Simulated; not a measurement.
# Computed properties of KO3I (R3m)

All numbers come from a plane-wave code. No magnetic order and no zero-point or thermal motion.

Structure: a 5-atom cell of KO3I started from a crystallographic database, at its r2SCAN minimum. The symmetry is R3m (No. 160, trigonal); conventional cell a = 6.239 Å, c = 7.950 Å, 17.87 Å³ an atom. Around K lie 9 O at 2.94–3.17 Å; around I lie 3 O at 1.82 Å; around O lie 1 I at 1.82 Å and 3 K at 2.94–3.17 Å.

Relaxed lattice by functional, symmetry kept:

| functional | k mesh | a (Å) | c (Å) | volume (Å³/atom) |
| --- | --- | --- | --- | --- |
| PBE | 6×6×6 | 6.298 | 8.315 | 19.04 |
| r2SCAN | 6×6×6 | 6.239 | 7.950 | 17.87 |
| PBEsol | 6×6×6 | 6.168 | 7.832 | 17.20 |
| LDA | 6×6×6 | 6.044 | 7.533 | 15.89 |

Gaps on the r2SCAN cell, each the least over its mesh and the special points:
```json
{"level": "LDA", "k mesh": "6×6×6", "gap (eV)": "2.53", "kind": "direct", "edges": "T", "least direct gap (eV)": "2.53"}
{"level": "PBE", "k mesh": "6×6×6", "gap (eV)": "2.60", "kind": "direct", "edges": "T", "least direct gap (eV)": "2.60"}
{"level": "PBE+SOC", "k mesh": "6×6×6", "gap (eV)": "2.37", "kind": "direct", "edges": "H₂", "least direct gap (eV)": "2.37"}
{"level": "r2SCAN", "k mesh": "6×6×6", "gap (eV)": "2.93", "kind": "direct", "edges": "T", "least direct gap (eV)": "2.93"}
{"level": "r2SCANh", "k mesh": "4×4×4", "gap (eV)": "3.58", "kind": "direct", "edges": "T", "least direct gap (eV)": "3.58"}
{"level": "HSE06", "k mesh": "4×4×4", "gap (eV)": "3.64", "kind": "direct", "edges": "T", "least direct gap (eV)": "3.64"}
{"level": "DDH-PBE0", "k mesh": "4×4×4", "gap (eV)": "4.55", "kind": "direct", "edges": "T", "least direct gap (eV)": "4.55"}
{"level": "PBE0", "k mesh": "4×4×4", "gap (eV)": "4.35", "kind": "direct", "edges": "T", "least direct gap (eV)": "4.35"}
```
PBE: smearing of 0.02 eV; the others have fixed occupations.
Wave cutoffs: 420 eV, 500 eV (r2SCAN, r2SCANh).

The HSE06 gap is direct at T: 3.64 eV. Spin-orbit coupling changes the PBE gap by -0.23 eV, to 2.37 eV.

r2SCAN covers 32 % of the step from PBE to HSE06. For gaps to 0.1 eV, spin-orbit coupling (up to 0.23 eV here) has to be included. Among these functionals the gap stays direct.

r2SCAN (ground state on 6×6×6): ε∞: 3.58 along x and y, 3.08 along z. Born charges, averaged over directions: K +1.23, I +3.76, O -1.66 e. PBE (ground state on 6×6×6): ε∞: 3.80 along x and y, 3.27 along z. Born charges, averaged over directions: K +1.24, I +3.80, O -1.68 e.

On the PBEsol cell (a = 6.168 Å, c = 7.832 Å), with PBEsol: All optical modes at Γ are real, from 88 to 693 cm⁻¹ without the longitudinal term; this says nothing of other wave vectors. With the long-range field the highest mode reaches 765 cm⁻¹. By the program's warning the force constants, and with them frequencies and ε⁰, aren't converged on this mesh. The electronic dielectric tensor ε∞ is 4.31 along x and y, 3.66 along z. With the ions relaxed, ε⁰ is 11.6 along x and y, 8.9 along z. Born charges, averaged over directions: K +1.24, I +4.17, O -1.80 e.

Only the levels marked +SOC include spin-orbit coupling.

The meshes of the hybrids are coarse, so their gaps aren't converged to the digits shown.

Cost: 15 timed runs behind this took 3.5 s to 2.1 min of wall time each (median 29 s), on 2 threads of AMD EPYC 7R13 (Zen 3), plus one NVIDIA H100 GPU for 5 of the runs. Among them: LDA single point (5 atoms), 3.5 s on 2 threads; r2SCAN single point (5 atoms), 8.6 s on 2 threads; PBEsol relaxation (5 atoms), 28 s on 2 threads; PBE0 single point (5 atoms), 29 s on one NVIDIA H100 GPU, with 2 threads; r2SCAN relaxation (5 atoms), 37 s on 2 threads; PBEsol phonon run, 1.8 min on 2 threads. Launch command of the longest: `dft run input.yaml --threads 2 --pin off --max-ram 20275MiB --backend cpu --events-out ev --progress --plain --runs-dir out`. This isn't a like-for-like benchmark. The hosts were shared, so the times are rough. The program was a development build.
